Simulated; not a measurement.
# Calculated 176Lu nuclear quadrupole resonance for KLu₃F₁₀

Cell: a Materials Project structure (computed, not necessarily an observed phase).

```cif
data_KLu3F10
_symmetry_space_group_name_H-M 'Fm-3m'
_symmetry_Int_Tables_number 225
_cell_length_a 11.2098
_cell_length_b 11.2098
_cell_length_c 11.2098
_cell_angle_alpha 90.000
_cell_angle_beta 90.000
_cell_angle_gamma 90.000
loop_
_atom_site_label
_atom_site_type_symbol
_atom_site_symmetry_multiplicity
_atom_site_Wyckoff_symbol
_atom_site_fract_x
_atom_site_fract_y
_atom_site_fract_z
K K 8 c 0.2500 0.2500 0.2500
Lu Lu 24 e 0.2404 0.5000 0.5000
F9 F 48 i 0.5000 0.6655 0.6655
F21 F 32 f 0.1119 0.1119 0.1119
```

One atom of each set is listed; the run and its k-mesh use a cell of 28 atoms with edges of 7.93, 7.93, 7.93 Å.

The numbers come from a DFT calculation (PBE, plane waves and PAW, scalar-relativistic, 420 eV cutoff, Γ-centred 4×4×4 k-points, Fermi–Dirac smearing 0.02 eV).

176Lu: I = 7, Q = 4970 mb (year-2017 value). Static lattice, zero field.

Question: The simulated lines lie at 9.19, 27.6, 46.0, 64.3, 82.7, 101.1, 119.5 MHz. What are |C_Q|, η and |V_zz| at Lu?

Answer: The lines follow from diagonalising the quadrupole Hamiltonian. Here |C_Q| = 1115 MHz, η = 0.00 and |V_zz| = 9.28 × 10²¹ V/m². The calculation gives V_zz positive; the lines don't show the sign. The site has 8 F at 2.13–2.29 Å.

An axis of threefold or higher order runs through Lu, so V_zz lies along it and η is zero.

At this cell the PBE pressure is 9 GPa, so with PBE the cell would grow if it were relaxed. The entry's cell may itself be off. The largest force is 0.3 eV/Å, so the atoms aren't at the calculated equilibrium and relaxing them would move these values. Without spin–orbit coupling the gradients at and beside Lu can be off by some per cent, at some sites by more.

Cost: the run behind this (28 atoms in its input) took 73 s of wall time on one thread of Arm Neoverse V1. Command: `dft run input.yaml --threads 1 --pin off --max-ram 2560MiB --backend cpu --events-out ev --progress --plain --runs-dir out`. The host was shared, so the time is rough. The program was a development build.
